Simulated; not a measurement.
Density of states of RbCl (Pm-3m, a = 3.934 Å, b = 3.934 Å, c = 3.934 Å, α = 90.00°, β = 90.00°, γ = 90.00°), in states per eV and primitive cell, averaged over bins of 0.3 eV. Method: DFT r2SCAN, scalar-relativistic, plane waves, PAW.

Plane waves to 500 eV, a k mesh through Γ of 6×6×6 on the computed 2-atom cell and Gaussian smearing (0.02 eV); no spin polarisation.

The cell is relaxed at this level. The states (both spins) are summed by tetrahedra on a 9×9×9 mesh at the self-consistent density. Energies are bin centres; the table starts no lower than −8 eV and ends at 6 eV, or lower where the solved bands end.

The gap is 5.75 eV at this level, with the zero inside it.

```tsv
E − E_F (eV)	total	Cl 3p	Rb 5s	Cl 3s	Rb 4p
-4.20	0.99	0.87	0.10	0.00	0.01
-3.90	5.91	5.54	0.22	0.01	0.08
-3.60	3.95	3.80	0.05	0.01	0.05
-3.30	4.33	4.23	0.02	0.00	0.03
-3.00	4.81	4.74	0.01	0.00	0.02
-2.70	0.00	0.00	0.00	0.00	0.00
-2.40	0.00	0.00	0.00	0.00	0.00
-2.10	0.00	0.00	0.00	0.00	0.00
-1.80	0.00	0.00	0.00	0.00	0.00
-1.50	0.00	0.00	0.00	0.00	0.00
-1.20	0.00	0.00	0.00	0.00	0.00
-0.90	0.00	0.00	0.00	0.00	0.00
-0.60	0.00	0.00	0.00	0.00	0.00
-0.30	0.00	0.00	0.00	0.00	0.00
0.00	0.00	0.00	0.00	0.00	0.00
0.30	0.00	0.00	0.00	0.00	0.00
0.60	0.00	0.00	0.00	0.00	0.00
0.90	0.00	0.00	0.00	0.00	0.00
1.20	0.00	0.00	0.00	0.00	0.00
1.50	0.00	0.00	0.00	0.00	0.00
1.80	0.00	0.00	0.00	0.00	0.00
2.10	0.00	0.00	0.00	0.00	0.00
2.40	0.00	0.00	0.00	0.00	0.00
2.70	0.00	0.00	0.00	0.00	0.00
3.00	0.01	0.00	0.01	0.00	0.00
3.30	0.07	0.00	0.05	0.01	0.00
3.60	0.10	0.00	0.08	0.02	0.00
3.90	0.18	0.01	0.12	0.02	0.00
4.20	0.67	0.02	0.26	0.03	0.00
4.50	1.35	0.04	0.45	0.04	0.01
4.80	2.11	0.07	0.68	0.05	0.01
5.10	2.84	0.06	0.70	0.04	0.01
5.40	2.84	0.05	0.63	0.03	0.01
5.70	2.39	0.05	0.50	0.02	0.00
```

The columns after the total are the main Löwdin projections on the occupied valence shells of the potentials; 1 other is left out. The rest of the total lies in those, in shells that are empty in the free atom, which aren't projected, and between the atoms.

This CsCl-type form isn't the usual stable structure of the compound.

Cost: 1 run of about 0.22 core-minutes, on Arm Neoverse V2 (shared hosts).